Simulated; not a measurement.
# NiS2 (Vaesite) (Pa-3): relaxation of cell and atoms with PBEsol

Aim: the relaxation of cell and atoms of NiS2 (Vaesite) with PBEsol.

All numbers are computed with an electronic-structure code; they aren't measurements. Logs are shortened: lines on timing, memory, paths and dates and some standing lists are left out, and cuts for length are marked.

## Step 1: The crystal as given

It takes space group Pa-3 (No. 205, cubic). The conventional cell has a = 5.687 Å, b = 5.687 Å, c = 5.687 Å, α = 90.00°, β = 90.00°, γ = 90.00°. Ni (site symmetry -3) has 6 S at 2.40 Å as nearest neighbours. S (site symmetry 3) is surrounded by 1 S at 2.06 Å.

## Step 2: Relaxation of cell and atoms, PBEsol, collinear spin, ferromagnetic start

Input file input.yaml:

```yaml
crystal:
  lattice:
    - [5.6873, 0.0, 0.0]
    - [0.0, 5.6873, 0.0]
    - [0.0, 0.0, 5.6873]
  atoms:
    - { symbol: Ni, position: [0.0, 0.5, 0.5], spin: 1.0 }
    - { symbol: Ni, position: [0.5, 0.5, 0.0], spin: 1.0 }
    - { symbol: Ni, position: [0.5, 0.0, 0.5], spin: 1.0 }
    - { symbol: Ni, position: [0.0, 0.0, 0.0], spin: 1.0 }
    - { symbol: S, position: [0.3955, 0.1045, 0.8955] }
    - { symbol: S, position: [0.1045, 0.8955, 0.3955] }
    - { symbol: S, position: [0.8955, 0.3955, 0.1045] }
    - { symbol: S, position: [0.6045, 0.6045, 0.6045] }
    - { symbol: S, position: [0.6045, 0.8955, 0.1045] }
    - { symbol: S, position: [0.8955, 0.1045, 0.6045] }
    - { symbol: S, position: [0.1045, 0.6045, 0.8955] }
    - { symbol: S, position: [0.3955, 0.3955, 0.3955] }
hamiltonian:
  xc: pbesol
  pseudopotentials: { kind: paw }
magnetization:
  spin_polarized: true
kpoints:
  mp_grid: { grid: [5, 5, 5] }
scf:
  occupations: { method: fermi_dirac, width: 0.05 }
output:
  forces: true
  stress: true
  eigenvalues: true
relax:
  f_tol: 0.01
  max_steps: 40
  cell: { stress_tol: 0.05 }
```

Potentials or basis: built-in PAW.

Run with:

```sh
$ dft run input.yaml --threads 4 --pin off --max-ram 11264MiB --backend cpu --events-out ev --progress --plain --runs-dir out
```

Standard output:

```text
Warning: RAYON_NUM_THREADS=4 ignored (pool sized by the plan → 4); use --threads N
Engine: dft, x86_64-unknown-linux-gnu
Pseudopotentials: kind: paw
Pseudopotential: Ni, paw, valence charge 18, recommended cutoff 420 eV (normal), Ni.paw
Pseudopotential: S, paw, valence charge 6, recommended cutoff 420 eV (normal), S.paw
Functional definition: PBEsol
  exchange = pbesol_x
  correlation = pbesol_c
Crystal: 12 atoms, lattice volume = 183.958 Å³
Basis set: ecut = 420 eV, 3695 PW (Γ), exchange–correlation on 80×80×80 points (8 copies of the dense FFT grid, shifted against one another)
Bands: 75, of which v1, the nominal top of the filled ones, is band 60 counted from 1 (59 counted from 0)
Symmetry: 24 space group operations
Space group: Pa-3 (ITA 205), of the structure as read, at distance tolerance 5.7e-5 Å
Magnetic group: BNS 205.33 (UNI 1535), of the structure as read, at distance tolerance 5.7e-5 Å
k-points: 11 of 125
Non-local potential: Ni, projectors of the file, l = 0: 3, l = 1: 2, l = 2: 3, l = 3: 1
Non-local potential: S, projectors of the file, l = 0: 2, l = 1: 2, l = 2: 2
PAW form: soft (Blöchl's): semilocal exchange-correlation on the pseudo side does not see the compensation charge
PAW frozen core: Ni, regenerated for the run's functional, and the local potential with it (the file was generated under x = pbe(κ = 0.804, μ = 0.2195149727645171), c = pbe(β = 0.06672455060314922))
PAW frozen core: S, regenerated for the run's functional, and the local potential with it (the file was generated under x = pbe(κ = 0.804, μ = 0.2195149727645171), c = pbe(β = 0.06672455060314922))
PAW one-centre angular grid: Ni, 590 points (default); XC on 64 Gauss nodes
PAW one-centre angular grid: S, 110 points (default); XC on 64 Gauss nodes
Initial density: superposition of atomic densities (chi_scale 0.1, normalization cell, long waves kept (reshape's long-wave potential 0.00 eV rms))
Starting moments: Σ|m| = 4 μB on 4 of 12 sites
Initial wavefunctions: pseudopotential atomic-orbital guess
Functional: x = pbesol(κ = 0.804, μ = 0.12345679012345678), c = pbesol(β = 0.046)
SCF iter   1: F=—  HF=-30296.288859 eV  |F-HF|=—  |Δ(HF+E_count)|=         —  Δρ=4.11e-2 (↑2.74e-2 ↓4.11e-2)  dr2=7.75e0  dr2_m=2.33e-1  M=4.088 μB ∫|m|=4.105 μB  β_m=0.30  ethr=3.10e-3  ⟨swp⟩=6.1  Hψ=6299  notcnv=0  defer=35
Mixer restart at iter 1: flushing history
preconditioner: auto → Kerker (q_TF=auto, 2.541 Å⁻¹)  [metal: Δε(μ)=0.031 eV  Ē_g=8.453 eV  σ=0.050 eV  W_gap=0.15  n_scr=56 (ndim 8)  ℏωp=25.7 eV  f_vac=0.000  D(μ)=8.96/eV (n_scr^D=80)]
spin=Collinear: Kerker preconditioning applied to the charge; magnetization (m = ρ↑ − ρ↓) channel mixes plain (no charge-response kernel on spin).
SCF iter   2: F=—  HF=-30299.903404 eV  |F-HF|=—  |Δ(HF+E_count)|=    3.61e0  Δρ=2.79e-2 (↑1.58e-2 ↓2.79e-2)  dr2=3.59e0  dr2_m=1.39e-1  M=3.992 μB ∫|m|=4.022 μB  β_m=0.53  ethr=3.10e-3  ⟨swp⟩=2.0  Hψ=2461  notcnv=0  defer=153
SCF iter   3: F=—  HF=-30302.812961 eV  |F-HF|=—  |Δ(HF+E_count)|=    2.91e0  Δρ=3.13e-2 (↑9.23e-3 ↓3.13e-2)  dr2=3.46e0  dr2_m=2.33e-1  M=3.373 μB ∫|m|=3.451 μB  β_m=0.53  ethr=2.99e-3  ⟨swp⟩=2.3  Hψ=2197  notcnv=0  defer=156
SCF iter   4: F=—  HF=-30302.572511 eV  |F-HF|=—  |Δ(HF+E_count)|=   2.40e-1  Δρ=1.57e-2 (↑1.57e-2 ↓9.58e-3)  dr2=1.46e-1  dr2_m=2.00e-1  M=2.905 μB ∫|m|=3.024 μB  β_m=0.76  ethr=2.88e-3  ⟨swp⟩=2.4  Hψ=2544  notcnv=0  defer=154
SCF iter   5: F=—  HF=-30303.166648 eV  |F-HF|=—  |Δ(HF+E_count)|=         —  Δρ=3.13e-2 (↑3.13e-2 ↓2.92e-2)  dr2=1.68e-2  dr2_m=1.54e0  M=0.858 μB ∫|m|=1.043 μB  β_m=1.00  ethr=1.22e-4  ⟨swp⟩=2.2  Hψ=3304  notcnv=0  defer=154
Mixer restart at iter 5: flushing history
SCF iter   6: F=—  HF=-30303.005727 eV  |F-HF|=—  |Δ(HF+E_count)|=   1.61e-1  Δρ=1.06e-2 (↑4.15e-3 ↓1.06e-2)  dr2=6.43e-2  dr2_m=8.97e-2  M=0.474 μB ∫|m|=0.558 μB  β_m=0.76  ethr=4.17e-5  ⟨swp⟩=2.0  Hψ=2743  notcnv=0  defer=154
SCF iter   7: F=—  HF=-30303.029476 eV  |F-HF|=—  |Δ(HF+E_count)|=   2.37e-2  Δρ=1.06e-2 (↑1.06e-2 ↓2.57e-3)  dr2=1.72e-1  dr2_m=3.12e-2  M=0.335 μB ∫|m|=0.385 μB  β_m=0.76  ethr=4.17e-5  ⟨swp⟩=2.0  Hψ=3275  notcnv=0  defer=154
SCF iter   8: F=—  HF=-30303.036195 eV  |F-HF|=—  |Δ(HF+E_count)|=   6.72e-3  Δρ=1.00e-2 (↑2.96e-3 ↓1.00e-2)  dr2=1.89e-1  dr2_m=2.33e-2  M=0.223 μB ∫|m|=0.262 μB  β_m=0.28  ethr=4.17e-5  ⟨swp⟩=2.3  Hψ=3288  notcnv=0  defer=154
[... 114 lines left out ...]
  E_vxc        = -1140.992930  (∫ρ·V_xc dr)
  E_paw        = -11061.280961  (= ΣΔE_a)
  E_vpaw       = -2148.753827  (= ΣTr[D̂ρ^β])
  E_aug_tail   = 0.001848  (compensation charges beyond the density's cutoff)
  E_ewald      = -11813.196367
  E_core_change = 1.284750  (= ΣΔE_core)
  E_smearing   = -0.060528  (= −TS)
  E_closure    = 0.000000  (closes the sum)
  Σ components = -30303.534470   (vs F -30303.534470, Δ=0.00e0)
--- Forces (eV/Å), atoms counted from 1 ---
  atom   1  Ni    -0.00000000     0.00000000     0.00000000
  atom   2  Ni    -0.00000000     0.00000000     0.00000000
  atom   3  Ni     0.00000000     0.00000000     0.00000000
  atom   4  Ni    -0.00000000     0.00000000     0.00000000
  atom   5  S     -0.00192029     0.00192029    -0.00192029
  atom   6  S      0.00192029    -0.00192029    -0.00192029
  atom   7  S     -0.00192029    -0.00192029     0.00192029
  atom   8  S      0.00192029     0.00192029     0.00192029
  atom   9  S      0.00192029    -0.00192029     0.00192029
  atom  10  S     -0.00192029     0.00192029     0.00192029
  atom  11  S      0.00192029     0.00192029    -0.00192029
  atom  12  S     -0.00192029    -0.00192029    -0.00192029
  max |Σ_I F_I| component: 2.75e-17 eV/Å
--- Stress (GPa, compression-positive) ---
        0.008067      -0.000000       0.000000
       -0.000000       0.008067       0.000000
        0.000000       0.000000       0.008067
  P = ⅓ Tr σ = 0.0081 GPa (0.081 kbar)
--- Band table (eV; the first three rows and the last of 22) ---
  k-point 0 ↑: bands = ["-91.1131", "-91.1131", "-91.1131", "-91.1131", "-51.6927", "-51.6927", "-51.6927", "-51.6924", "-51.6924", "-51.6922", "-51.6922", "-51.6922", "-51.6247", "-51.6246", "-51.6246", "-51.6246", "-5.2855", "-3.4815", "-3.4815", "-3.4815", "-0.5098", "-0.5098", "-0.5098", "0.7118", "5.2271", "5.2271", "5.2271", "5.6161", "5.6161", "5.6161", "6.1617", "6.4539", "6.4539", "6.4844", "6.4844", "6.4844", "7.7298", "7.7298", "7.7298", "8.0176", "8.0176", "8.5802", "8.5802", "8.5802", "9.6494", "9.6494", "9.6494", "10.0644", "10.0644", "10.0644", "10.0647", "10.0647", "10.1374", "10.1374", "10.1374", "10.2501", "11.5884", "11.5884", "11.5884", "12.6771", "13.4155", "13.4155", "13.4155", "14.1093", "14.1093", "14.8775", "14.8775", "14.8775", "17.9926", "18.0542", "18.0542", "18.0542", "19.2831", "19.2831", "19.2831"]
  k-point 1 ↑: bands = ["-91.1131", "-91.1131", "-91.1131", "-91.1131", "-51.6927", "-51.6926", "-51.6926", "-51.6924", "-51.6924", "-51.6923", "-51.6923", "-51.6922", "-51.6247", "-51.6246", "-51.6246", "-51.6246", "-5.1550", "-3.7220", "-3.4578", "-3.4567", "-0.4652", "-0.4446", "-0.4332", "0.5191", "4.7222", "4.9073", "5.0353", "5.3475", "5.5178", "5.7393", "6.1760", "6.3213", "6.7043", "6.7781", "6.8986", "7.4604", "7.4789", "7.7321", "7.7396", "8.0598", "8.0791", "8.4225", "8.5032", "9.1886", "9.7234", "9.7941", "9.8584", "9.9966", "10.0377", "10.0691", "10.0813", "10.0961", "10.1333", "10.1543", "10.2033", "10.2781", "11.5565", "11.6128", "11.6188", "12.6852", "13.2320", "13.2665", "13.4020", "13.6713", "13.9646", "14.5845", "14.7144", "14.8237", "17.6580", "17.8546", "17.8835", "18.2557", "18.3855", "18.5061", "19.2973"]
  k-point 2 ↑: bands = ["-91.1131", "-91.1131", "-91.1131", "-91.1131", "-51.6926", "-51.6926", "-51.6926", "-51.6925", "-51.6923", "-51.6923", "-51.6923", "-51.6923", "-51.6246", "-51.6246", "-51.6246", "-51.6246", "-4.7850", "-4.2517", "-3.4175", "-3.4163", "-0.3741", "-0.3436", "-0.2380", "0.1162", "4.4890", "4.5443", "4.6330", "4.7743", "5.5833", "5.5909", "6.4401", "6.7965", "6.8392", "6.8936", "7.2505", "7.5955", "7.7864", "7.9341", "8.1728", "8.1882", "8.3628", "8.4231", "8.7879", "8.9553", "9.8255", "9.8263", "9.8959", "10.0016", "10.1065", "10.1142", "10.1469", "10.1497", "10.2338", "10.2928", "10.3318", "10.3727", "11.5949", "11.9028", "11.9078", "12.1198", "12.6079", "12.7561", "13.4585", "13.6200", "13.9370", "14.2591", "14.3752", "14.5848", "16.8848", "17.0893", "17.4602", "17.5207", "18.0960", "18.6273", "19.2183"]
  k-point 10 ↓: bands = ["-91.1131", "-91.1131", "-91.1131", "-91.1131", "-51.6927", "-51.6926", "-51.6926", "-51.6926", "-51.6922", "-51.6922", "-51.6922", "-51.6922", "-51.6246", "-51.6246", "-51.6246", "-51.6246", "-4.0472", "-3.8180", "-3.8136", "-3.8136", "-0.7088", "-0.7088", "-0.6371", "-0.5737", "4.6083", "4.9769", "4.9769", "5.0630", "5.9005", "5.9005", "6.1028", "6.7194", "6.9517", "6.9517", "7.1559", "7.1559", "8.7917", "8.7917", "8.8174", "8.9669", "8.9669", "9.1729", "9.2885", "9.2885", "9.7867", "9.7867", "9.8375", "9.8736", "9.8736", "9.9993", "9.9993", "10.0120", "10.0705", "10.2028", "10.2028", "10.2280", "11.3900", "11.6262", "11.6262", "11.6539", "12.2975", "12.2975", "12.4913", "12.4913", "14.2688", "14.3589", "14.5193", "14.5193", "16.9295", "17.3272", "17.3272", "17.8331", "18.2289", "18.4289", "18.4289"]
--- Relaxed structure (5 steps of the walk, 5 accepted, 1 SCFs on fresh bases) ---
  F+E_penalty+E_count = -30303.53446992 eV   max|allowed force component| = 1.920e-3 eV/Å   (the final SCF, on the basis selected at the relaxed cell)
  cell:  # Å, volume = 168.0304 Å³
    - [5.518180893690373, 1.463706757734299e-32, 1.6049416203226965e-35]
    - [1.4251881588465545e-32, 5.518180893690373, 0.0]
    - [1.6049416203226965e-35, 0.0, 5.518180893690373]
  atoms:
    - { symbol: Ni, position: [2.5418087610067096e-20, 0.5, 0.5] }
    - { symbol: Ni, position: [0.5, 0.5, -5.0836175220133957e-20] }
    - { symbol: Ni, position: [0.5, 2.5418087610067024e-20, 0.5] }
    - { symbol: Ni, position: [2.541808761006644e-20, 2.5418087610067207e-20, -5.0836175220133867e-20] }
    - { symbol: S, position: [0.39045225951655604, 0.10954774048344397, 0.8904522595165559] }
    - { symbol: S, position: [0.10954774048344397, 0.8904522595165559, 0.39045225951655604] }
    - { symbol: S, position: [0.8904522595165559, 0.39045225951655604, 0.10954774048344397] }
    - { symbol: S, position: [0.609547740483444, 0.6095477404834441, 0.6095477404834441] }
    - { symbol: S, position: [0.609547740483444, 0.8904522595165559, 0.10954774048344397] }
    - { symbol: S, position: [0.8904522595165559, 0.10954774048344397, 0.6095477404834441] }
    - { symbol: S, position: [0.10954774048344397, 0.6095477404834441, 0.8904522595165559] }
    - { symbol: S, position: [0.3904522595165561, 0.39045225951655604, 0.39045225951655604] }
```

Run time: 44 s. Hardware: 4 threads of Intel Xeon Platinum 8259CL at 2.50GHz (Skylake/Cascade Lake), shared host; peak memory 0.83 GiB.

What came out:

```
Free energy                            : -30303.5345 eV
Relaxed volume                         : 14.00 Å³/atom
Relaxed cell                           : a = 5.518 Å, b = 5.518 Å, c = 5.518 Å, α = 90.00°, β = 90.00°, γ = 90.00°
Space group after relaxing (to 0.05 Å) : Pa-3 (No. 205)
Energy gained by relaxing              : 45.0 meV/atom
Ionic steps                            : 6
Pressure after relaxing                : 0.0 GPa
Largest force after relaxing           : 0.003 eV/Å
Band gap on the k mesh                 : none (metal or under the smearing width)
Net moment                             : 0.00 μB per cell
Absolute moment                        : 0.00 μB per cell
```

Forces in eV/Å, atoms in the order of the input:
```
Ni   0.000  0.000  0.000
Ni   0.000  0.000  0.000
Ni   0.000  0.000  0.000
Ni   0.000  0.000  0.000
S   -0.002  0.002 -0.002
S    0.002 -0.002 -0.002
S   -0.002 -0.002  0.002
S    0.002  0.002  0.002
S    0.002 -0.002  0.002
S   -0.002  0.002  0.002
S    0.002  0.002 -0.002
S   -0.002 -0.002 -0.002
```

The path:
```csv
step,energy change (eV),largest force (eV/Å),volume (Å³)
1,0.0000,0.4756,183.96
2,-0.4434,0.3677,173.71
3,-0.5342,0.1354,166.69
4,-0.5419,0.0331,168.05
5,-0.5422,0.0033,168.03
6,-0.5397,0.0033,168.03
```

Final structure:
```cif
data_structure
_symmetry_space_group_name_H-M 'P 1'
_symmetry_Int_Tables_number 1
_cell_length_a 5.5182
_cell_length_b 5.5182
_cell_length_c 5.5182
_cell_angle_alpha 90.000
_cell_angle_beta 90.000
_cell_angle_gamma 90.000
_cell_volume 168.03
loop_
_atom_site_label
_atom_site_type_symbol
_atom_site_fract_x
_atom_site_fract_y
_atom_site_fract_z
_atom_site_occupancy
Ni1 Ni 0.00000 0.50000 0.50000 1
Ni2 Ni 0.50000 0.50000 0.00000 1
Ni3 Ni 0.50000 0.00000 0.50000 1
Ni4 Ni 0.00000 0.00000 0.00000 1
S1 S 0.39045 0.10955 0.89045 1
S2 S 0.10955 0.89045 0.39045 1
S3 S 0.89045 0.39045 0.10955 1
S4 S 0.60955 0.60955 0.60955 1
S5 S 0.60955 0.89045 0.10955 1
S6 S 0.89045 0.10955 0.60955 1
S7 S 0.10955 0.60955 0.89045 1
S8 S 0.39045 0.39045 0.39045 1
```

Levels at points of the mesh, in eV from the Fermi level:
Spin up:
```
           k point  band 57  band 58  band 59  band 60  band 61  band 62  band 63  band 64
(0.00, 0.00, 0.00)    -0.68    -0.68    -0.68     0.41     1.15     1.15     1.15     1.84
```
Spin down:
```csv
k point,band 58,band 59,band 60,band 61,band 62,band 63
"(0.00, 0.00, 0.00)",-0.68,-0.68,0.41,1.15,1.15,1.15
```

Caveat: the plane-wave basis is chosen anew once the cell has moved, so the energies of steps on either side of that aren't comparable; the PAW data sets come from PBE, with cores solved anew for the run's functional, which leaves a small shift of forces and pressure; the starting moments weren't kept. With open d or f shells a metallic result of PBEsol can be an artefact of self-interaction; +U or a hybrid may open a gap.

## Step 3: The reference run

An earlier run on the cell as given: functional PBEsol; potentials or basis built-in PAW; cutoff 420 eV (not typed: the program's choice for these potentials); k mesh 5 × 5 × 5; occupations fermi-dirac, width 0.05 eV; collinear spin, ferromagnetic start; starting moments [1.0, 1.0, 1.0, 1.0, 0.0, 0.0, 0.0, 0.0, 0.0, 0.0, 0.0, 0.0] μB.

- Pressure: -7.9 GPa
- Largest force: 0.481 eV/Å
- Band gap on the k mesh: none (metal or under the smearing width)
- Net moment: -0.37 μB per cell
- Absolute moment: 1.85 μB per cell
- Site moments: Ni -0.29, +0.59; S +0.00, -0.03 μB
